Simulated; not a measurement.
# LaAs (Fm-3m): convergence with wavefunction cutoff

Aim: find how far wavefunction cutoff must go before the results for LaAs settle, at PBE. This setting moves, with any that are tied to it; all else stays.

All numbers are computed with an electronic-structure code; they aren't measurements. Logs are shortened: lines on timing, memory, paths and dates and some standing lists are left out, and cuts for length are marked.

## 1. Starting point

It takes space group Fm-3m (No. 225, cubic). The conventional cell has a = 6.151 Å, b = 6.151 Å, c = 6.151 Å, α = 90.00°, β = 90.00°, γ = 90.00°. La (site symmetry m-3m) has 6 As at 3.08 Å as nearest neighbours. As (site symmetry m-3m) is surrounded by 6 La at 3.08 Å.

## 2. With wavefunction cutoff 200 eV

Input file input.yaml:

```yaml
crystal:
  lattice:
    - [0.0, 3.0755, 3.0755]
    - [3.0755, 0.0, 3.0755]
    - [3.0755, 3.0755, 0.0]
  atoms:
    - { symbol: La, position: [0.5, 0.5, 0.5] }
    - { symbol: As, position: [0.0, 0.0, 0.0] }
hamiltonian:
  xc: pbe
  pseudopotentials: { kind: paw }
kpoints:
  mp_grid: { grid: [6, 6, 6] }
scf:
  occupations: { method: gaussian, width: 0.05 }
output:
  forces: true
  stress: true
  eigenvalues: true
basis:
  ecutwfc: "200 eV"
```

Potentials or basis: built-in PAW.

Run with:

```console
dft run input.yaml --threads 2 --pin off --max-ram 5632MiB --backend cpu --events-out ev --progress --plain --runs-dir out
```

It took 0.51 s on 2 threads of Arm Neoverse V1, shared host; peak memory 0.28 GiB.

Results:

```
Free energy : -11103.7806 eV
Pressure    : 0.8 GPa
```

## 3. With wavefunction cutoff 250 eV

input.yaml, as its differences from that of step 2:

```diff
@@ -20,2 +20,2 @@
 basis:
-  ecutwfc: "200 eV"
+  ecutwfc: "250 eV"
```

Potentials or basis: built-in PAW.

Run with:

```console
dft run input.yaml --threads 2 --pin off --max-ram 5632MiB --backend cpu --events-out ev --progress --plain --runs-dir out
```

Wall time 0.55 s (2 threads of Arm Neoverse V1, shared host); peak memory 0.28 GiB.

What came out:

- Free energy: -11108.4529 eV
- Pressure: 1.8 GPa

## 4. With wavefunction cutoff 300 eV

input.yaml, as its differences from that of step 3:

```diff
@@ -20,2 +20,2 @@
 basis:
-  ecutwfc: "250 eV"
+  ecutwfc: "300 eV"
```

Run with:

```console
dft run input.yaml --threads 2 --pin off --max-ram 5632MiB --backend cpu --events-out ev --progress --plain --runs-dir out
```

Wall time 0.59 s (2 threads of Arm Neoverse V1, shared host); peak memory 0.29 GiB.

What came out:

```
Free energy : -11109.2539 eV
Pressure    : 1.5 GPa
```

## 5. With wavefunction cutoff 350 eV

input.yaml, as its differences from that of step 4:

```diff
@@ -20,2 +20,2 @@
 basis:
-  ecutwfc: "300 eV"
+  ecutwfc: "350 eV"
```

Run with:

```console
dft run input.yaml --threads 2 --pin off --max-ram 5632MiB --backend cpu --events-out ev --progress --plain --runs-dir out
```

It took 0.64 s on 2 threads of Arm Neoverse V1, shared host; peak memory 0.3 GiB.

Results:

* Free energy: -11109.3440 eV
* Pressure: 1.5 GPa

## 6. With wavefunction cutoff 400 eV

input.yaml, as its differences from that of step 5:

```diff
@@ -20,2 +20,2 @@
 basis:
-  ecutwfc: "350 eV"
+  ecutwfc: "400 eV"
```

Potentials or basis: built-in PAW.

Run with:

```console
dft run input.yaml --threads 2 --pin off --max-ram 5632MiB --backend cpu --events-out ev --progress --plain --runs-dir out
```

It took 0.69 s on 2 threads of Arm Neoverse V1, shared host; peak memory 0.31 GiB.

It converged, with:

| Property | Result |
| --- | --- |
| Free energy | -11109.3505 eV |
| Pressure | 1.5 GPa |

## 7. With wavefunction cutoff 450 eV

input.yaml, as its differences from that of step 6:

```diff
@@ -20,2 +20,2 @@
 basis:
-  ecutwfc: "400 eV"
+  ecutwfc: "450 eV"
```

Run with:

```console
dft run input.yaml --threads 2 --pin off --max-ram 5632MiB --backend cpu --events-out ev --progress --plain --runs-dir out
```

Wall time 0.81 s (2 threads of Arm Neoverse V1, shared host); peak memory 0.33 GiB.

It converged, with:

```yaml
Free_energy: -11109.3512 eV
Pressure: 1.5 GPa
```

## 8. With wavefunction cutoff 500 eV

input.yaml, as its differences from that of step 7:

```diff
@@ -20,2 +20,2 @@
 basis:
-  ecutwfc: "450 eV"
+  ecutwfc: "500 eV"
```

Run with:

```console
dft run input.yaml --threads 2 --pin off --max-ram 5632MiB --backend cpu --events-out ev --progress --plain --runs-dir out
```

Wall time 0.89 s (2 threads of Arm Neoverse V1, shared host); peak memory 0.33 GiB.

The run converged. Its results:

| Quantity | Value |
| --- | --- |
| Free energy | -11109.3516 eV |
| Pressure | 1.5 GPa |

## 9. With wavefunction cutoff 600 eV

input.yaml, as its differences from that of step 8:

```diff
@@ -20,2 +20,2 @@
 basis:
-  ecutwfc: "500 eV"
+  ecutwfc: "600 eV"
```

Potentials or basis: built-in PAW.

Run with:

```console
dft run input.yaml --threads 2 --pin off --max-ram 5632MiB --backend cpu --events-out ev --progress --plain --runs-dir out
```

It took 1 s on 2 threads of Arm Neoverse V1, shared host; peak memory 0.36 GiB.

The run converged. Its results:

- Free energy: -11109.3518 eV
- Pressure: 1.5 GPa

## 10. With wavefunction cutoff 800 eV

input.yaml, as its differences from that of step 9:

```diff
@@ -20,2 +20,2 @@
 basis:
-  ecutwfc: "600 eV"
+  ecutwfc: "800 eV"
```

Potentials or basis: built-in PAW.

Run with:

```console
dft run input.yaml --threads 2 --pin off --max-ram 5632MiB --backend cpu --events-out ev --progress --plain --runs-dir out
```

The log of the run:

```text
Warning: RAYON_NUM_THREADS=2 ignored (pool sized by the plan → 2); use --threads N
Engine: dft, aarch64-unknown-linux-gnu
Pseudopotentials: kind: paw
Pseudopotential: La, paw, valence charge 11, recommended cutoff 420 eV (normal), La.paw
Pseudopotential: As, paw, valence charge 15, recommended cutoff 420 eV (normal), As.paw
Functional definition: PBE
  parameter kappa = 0.804
  parameter beta = 0.06672455060314922
  exchange = pbe_x(kappa = kappa, mu = beta*pi^2/3)
  correlation = pbe_c(beta = beta)
Crystal: 2 atoms, lattice volume = 58.180 Å³
Basis set: ecut = 800 eV, 2975 PW (Γ), exchange–correlation on 90×90×90 points (8 copies of the dense FFT grid, shifted against one another)
Bands: 17, of which v1, the nominal top of the filled ones, is band 13 counted from 1 (12 counted from 0)
Symmetry: 48 space group operations
Space group: Fm-3m (ITA 225), of the structure as read, at distance tolerance 3.9e-5 Å
k-points: 16 of 216
Non-local potential: La, projectors of the file, l = 0: 3, l = 1: 2, l = 2: 2, l = 3: 3
Non-local potential: As, projectors of the file, l = 0: 2, l = 1: 2, l = 2: 3, l = 3: 1
PAW form: soft (Blöchl's): semilocal exchange-correlation on the pseudo side does not see the compensation charge
PAW one-centre angular grid: La, 590 points (default); XC on 64 Gauss nodes
PAW one-centre angular grid: As, 590 points (default); XC on 64 Gauss nodes
Initial density: superposition of atomic densities (neutral atoms: chi_scale 0, normalization atom), corrected by the library's trained network
Initial wavefunctions: pseudopotential atomic-orbital guess
Functional: x = pbe(κ = 0.804, μ = 0.2195149727645171), c = pbe(β = 0.06672455060314922)
SCF iter   1: F=—  HF=-11109.352596 eV  |F-HF|=—  |Δ(HF+E_count)|=         —  Δρ=1.04e-3  dr2=1.12e-3  ethr=1.77e-3  ⟨swp⟩=4.0  Hψ=1113  notcnv=0
preconditioner: auto → none  [insulator: Δε(μ)=0.224 eV  Ē_g=10.986 eV  σ=0.050 eV  W_gap=1.00  n_scr=14 (ndim 8)  ℏωp=18.2 eV  f_vac=0.000  D(μ)=0.00/eV (n_scr^D=0)  ε∞_Penn≈3.7]
SCF iter   2: F=—  HF=-11109.351950 eV  |F-HF|=—  |Δ(HF+E_count)|=   6.46e-4  Δρ=5.73e-4  dr2=3.40e-4  ethr=4.30e-6  ⟨swp⟩=2.0  Hψ=592  notcnv=0
SCF iter   3: F=—  HF=-11109.351864 eV  |F-HF|=—  |Δ(HF+E_count)|=   8.59e-5  Δρ=2.42e-4  dr2=9.70e-6  ethr=1.31e-6  ⟨swp⟩=2.2  Hψ=368  notcnv=0
SCF iter   4: F=—  HF=-11109.351902 eV  |F-HF|=—  |Δ(HF+E_count)|=   3.84e-5  Δρ=6.04e-5  dr2=7.86e-7  ethr=3.73e-8  ⟨swp⟩=2.0  Hψ=393  notcnv=0
iter 5 did not close the SCF: its close was put off for the readings that it lacked (scf_convergence_deferred on its scf_iter line)
SCF iter   5: F=-11109.351904 eV  HF=-11109.351904 eV  |F-HF|=1.28e-8  |Δ(HF+E_count)|=   1.93e-6  Δρ=7.54e-6  dr2=1.88e-8  ethr=3.02e-9  ⟨swp⟩=2.6  Hψ=459  notcnv=0
SCF iter   6: F=-11109.351904 eV  HF=-11109.351904 eV  |F-HF|=9.95e-10  |Δ(HF+E_count)|=   2.37e-8  Δρ=1.86e-6  dr2=7.46e-10  ethr=7.22e-11  ⟨swp⟩=2.3  Hψ=1047  notcnv=0
SCF 1 converged in 6 iterations: F = -11109.351904 eV  dr2 = 7.46e-10
SCF converged after 6 iterations
Free energy (F): -11109.351904 eV
Harris-Foulkes:  -11109.351904 eV  (|F-HF|=9.95e-10)
Internal energy: -11109.351900 eV  (E = F + TS)
E sigma→0 (E₀):  -11109.351902 eV
Entropy (-TS):   -0.000004 eV (-0.002 meV/atom)
Fermi energy:    9.956854 eV
--- Per-component energies (eV) ---
  E_band       = -266.013756
  E_kinetic    = 295.553843
  E_local      = -2235.156970  (includes V_loc(G=0)·N_el)
  E_nonlocal   = -574.945584
  E_hartree    = 1154.137716
  E_xc         = -219.211166
  E_vxc        = -227.668499  (∫ρ·V_xc dr)
  E_paw        = -7251.942582  (= ΣΔE_a)
  E_vpaw       = 167.927983  (= ΣTr[D̂ρ^β])
  E_aug_tail   = -0.000003  (compensation charges beyond the density's cutoff)
  E_ewald      = -2277.787155
  E_smearing   = -0.000004  (= −TS)
  E_closure    = 0.000000  (closes the sum)
  Σ components = -11109.351904   (vs F -11109.351904, Δ=0.00e0)
--- Forces (eV/Å), atoms counted from 1 ---
  atom   1  La     0.00000000    -0.00000000    -0.00000000
  atom   2  As    -0.00000000     0.00000000     0.00000000
  max |Σ_I F_I| component: 7.53e-30 eV/Å
--- Stress (GPa, compression-positive) ---
        1.496158      -0.000000      -0.000000
       -0.000000       1.496158       0.000000
        0.000000      -0.000000       1.496158
  P = ⅓ Tr σ = 1.4962 GPa (14.962 kbar)
--- Band table (eV; the first three rows and the last of 16) ---
  k-point 0: bands = ["-24.0000", "-24.0000", "-23.9888", "-23.9888", "-23.9888", "-22.0729", "-5.6312", "-5.6312", "-5.6312", "0.0992", "10.0712", "10.0712", "10.0712", "11.6318", "11.6318", "11.6318", "12.3191"]
  k-point 1: bands = ["-24.0001", "-24.0001", "-23.9887", "-23.9887", "-23.9887", "-22.0635", "-5.7970", "-5.6394", "-5.6394", "0.4173", "8.9139", "9.3924", "9.3924", "11.6244", "11.9400", "11.9400", "12.5823"]
  k-point 2: bands = ["-24.0002", "-24.0002", "-23.9887", "-23.9885", "-23.9885", "-22.0445", "-6.0951", "-5.6555", "-5.6555", "1.0688", "7.4292", "8.5705", "8.5705", "11.9081", "12.3612", "12.3612", "12.6926"]
  k-point 15: bands = ["-24.0043", "-24.0000", "-23.9888", "-23.9883", "-23.9881", "-22.0175", "-5.9832", "-5.8586", "-5.8332", "0.7206", "8.5619", "8.8074", "8.9765", "11.3175", "12.3943", "12.5982", "12.6385"]
```

It took 1.4 s on 2 threads of Arm Neoverse V1, shared host; peak memory 0.42 GiB.

Results:

- Free energy: -11109.3519 eV
- Pressure: 1.5 GPa

## 11. Result

```tsv
wavefunction cutoff	energy less the tightest run, at zero smearing (meV/atom)	pressure (GPa)	SCF cycles	CPU time (s)	peak memory (GiB)
200 eV	2785.65	0.82	7	0.86	0.28
250 eV	449.48	1.79	7	0.94	0.28
300 eV	49.02	1.53	6	1	0.29
350 eV	3.94	1.49	6	1.1	0.3
400 eV	0.68	1.50	6	1.2	0.31
450 eV	0.34	1.50	6	1.5	0.33
500 eV	0.15	1.50	6	1.6	0.33
600 eV	0.04	1.50	6	1.9	0.36
800 eV	0.00	1.50	6	2.6	0.42
```

Against the tightest run, the energy stays within 1 meV/atom from 400 eV on; the pressure stays within 0.1 GPa from 300 eV on. The tightest run that finished is the yardstick and may itself not be fully converged.
